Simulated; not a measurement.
# LiTi10O20: the cost of one run

Program: an electronic-structure code. Level of theory: DFT PBE, scalar-relativistic, plane waves, PAW. These are calculated values, not measurements.

4 further runs of the same task are left out: 4 set aside as unsound or not needed.

## (1) The system as given

The cell holds 31 atoms (LiO20Ti10): a = 7.720 Å, b = 7.720 Å, c = 7.720 Å, α = 102.18°, β = 113.24°, γ = 113.24°.

The coordinates of this cell stand in the input of its own run.

The host was relaxed before at PBE: a = 3.799 Å, b = 3.799 Å, c = 9.698 Å, α = 90.00°, β = 90.00°, γ = 90.00° (conventional cell), 11.665 Å³/atom.

Places, in fractions of the supercell: Li as an interstitial at (0.950, 0.650, 0.967). Its neighbours start displaced at random by about 0.05 Å.

Earlier runs gave the host's free energy in this supercell, -36387.487 eV, its gap, 2.12 eV, and ε0 = 63.67.

## (2) Charge 0, atoms relaxed

input.yaml reads:

```yaml
crystal:
  lattice:
    - [-1.8996000593, -5.6988001778, 4.8488720583]
    - [-5.6988001778, 1.8996000593, -4.8488720583]
    - [5.6988001778, -1.8996000593, -4.8488720583]
  atoms:
    - { symbol: Ti, position: [0.4, 0.8, 0.6] }
    - { symbol: Ti, position: [0.0, 0.0, 0.0] }
    - { symbol: Ti, position: [0.2, 0.4, 0.8] }
    - { symbol: Ti, position: [0.8, 0.6, 0.2] }
    - { symbol: Ti, position: [0.6, 0.2, 0.4] }
    - { symbol: Ti, position: [0.5, 0.25, 0.75] }
    - { symbol: Ti, position: [0.1, 0.45, 0.15] }
    - { symbol: Ti, position: [0.3, 0.85, 0.95] }
    - { symbol: Ti, position: [0.9, 0.05, 0.35] }
    - { symbol: Ti, position: [0.7, 0.65, 0.55] }
    - { symbol: O, position: [0.5, 0.043518464, 0.543518464] }
    - { symbol: O, position: [0.1, 0.243518464, 0.943518464] }
    - { symbol: O, position: [0.3, 0.643518464, 0.743518464] }
    - { symbol: O, position: [0.8954624401, 0.8499798761, 0.1463911637], spin: 0.2 }
    - { symbol: O, position: [0.7, 0.443518464, 0.343518464] }
    - { symbol: O, position: [0.4, 0.593518464, 0.393518464] }
    - { symbol: O, position: [1.002789055, 0.7888614897, 0.7846332956], spin: 0.2 }
    - { symbol: O, position: [0.2, 0.193518464, 0.593518464] }
    - { symbol: O, position: [0.7967166648, 0.4013190338, 0.9789570029], spin: 0.2 }
    - { symbol: O, position: [0.6, 0.993518464, 0.193518464] }
    - { symbol: O, position: [0.5, 0.456481536, 0.956481536] }
    - { symbol: O, position: [0.1, 0.656481536, 0.356481536] }
    - { symbol: O, position: [0.3, 0.056481536, 0.156481536] }
    - { symbol: O, position: [0.9, 0.256481536, 0.556481536] }
    - { symbol: O, position: [0.7, 0.856481536, 0.756481536] }
    - { symbol: O, position: [0.8, 0.806481536, 0.406481536] }
    - { symbol: O, position: [0.4, 0.006481536, 0.806481536] }
    - { symbol: O, position: [0.6, 0.406481536, 0.606481536] }
    - { symbol: O, position: [0.208500866, 0.6096886871, 0.0053143413], spin: 0.2 }
    - { symbol: O, position: [0.0, 0.206481536, 0.206481536] }
    - { symbol: Li, position: [0.9486962907, 0.6445989963, 0.9609729925], spin: 0.2 }
  host:
    lattice:
      - [-1.8996000593, 1.8996000593, 4.8488720583]
      - [1.8996000593, -1.8996000593, 4.8488720583]
      - [1.8996000593, 1.8996000593, -4.8488720583]
    atoms:
      - { symbol: Ti, position: [0.0, 0.0, 0.0] }
      - { symbol: Ti, position: [0.75, 0.25, 0.5] }
      - { symbol: O, position: [0.956481536, 0.456481536, 0.5] }
      - { symbol: O, position: [0.206481536, 0.206481536, 0.0] }
      - { symbol: O, position: [0.543518464, 0.043518464, 0.5] }
      - { symbol: O, position: [0.793518464, 0.793518464, 0.0] }
basis:
  ecutwfc: 420
  xc_grid: 2
kpoints:
  mp_grid: { grid: [2, 2, 2], shift: [0.5, 0.5, 0.5] }
hamiltonian:
  xc: pbe
scf:
  occupations: { method: gaussian, width: 0.02 }
  lower_state_search: "off"
output:
  forces: true
  stress: false
  eigenvalues: true
  populations: true
  charged_corrections:
    defect_position: [0.95, 0.65, 0.96666667]
    epsilon: [[79.0575, 0.0, 0.0], [0.0, 79.0575, 0.0], [0.0, 0.0, 32.9095]]
  write_density: true
  write_potential: true
  elf: true
  volumetric_format: npy
magnetization:
  spin_polarized: true
relax:
  adjacent_minimum: "off"
  f_tol: 0.03
  max_steps: 40
```

Run with:

```console
dft run input.yaml --threads 8 --pin off --max-ram 16384MiB --backend cpu --events-out ev --progress --plain --runs-dir out
```

**Question.** How long does this run take on 8 threads of Arm Neoverse V2, shared host, and how much memory does it need?

About 2 min, with a peak of 2.1 GiB.
